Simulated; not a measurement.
The system is TaC.

```
Ta C
1.0
     0.00000    2.22300    2.22300
     2.22300    0.00000    2.22300
     2.22300    2.22300    0.00000
Ta C
1 1
Direct
  0.00000 0.00000 0.00000
  0.50000 0.50000 0.50000
```

```yaml
Program: an electronic-structure code
Task: relaxation of cell and atoms
Functional: HF
Potentials_or_basis: built-in PAW
Cutoff: "420 eV (not typed: the program's choice for these potentials)"
k_mesh: 5 × 5 × 5
Occupations: fermi-dirac, width 0.05 eV
Spin: no spin polarisation
```

At the start: volume 10.99 Å³/atom.

Task: How do energy, volume and symmetry change on relaxing?

Result: It ends after 7 steps and the volume is 11.35 Å³/atom (+3.3 %); space group Fm-3m (No. 225, to 0.05 Å).

Step by step:
| step | energy change (eV) | largest force (eV/Å) | volume (Å³) |
| --- | --- | --- | --- |
| 1 | 0.0000 | 0.0000 | 21.97 |
| 2 | -0.0109 | 0.0000 | 23.23 |
| 3 | -0.0257 | 0.0000 | 22.71 |
| 4 | -0.0257 | 0.0000 | 22.69 |
| 5 | -0.0267 | 0.0000 | 22.69 |
| 6 | -0.0267 | 0.0000 | 22.69 |
| 7 | -0.0267 | 0.0000 | 22.69 |

Final structure:
```yaml
crystal:
  lattice:
    - [0.00000, 2.24700, 2.24700]
    - [2.24700, 0.00000, 2.24700]
    - [2.24700, 2.24700, 0.00000]
  atoms:
    - { symbol: Ta, position: [0.00000, 0.00000, 0.00000] }
    - { symbol: C, position: [0.50000, 0.50000, 0.50000] }
```

Caveat: the k mesh is coarse (spacing up to 0.49 Å⁻¹), so the values aren't converged, least of all with exact exchange; the plane-wave basis is chosen anew once the cell has moved, so the energies of steps on either side of that aren't comparable; the PAW data sets come from PBE, with cores solved anew for the run's functional, which leaves a small shift of forces and pressure.

Timing: the HF cell relaxation behind this (2 atoms in its input) took 47 s of wall time on 2 threads of Arm Neoverse V1, with a peak memory of 0.62 GiB. Launch command: `dft run input.yaml --threads 2 --pin off --max-ram 5632MiB --backend cpu --events-out ev --progress --plain --runs-dir out`. The host was shared, and the program was a development build.
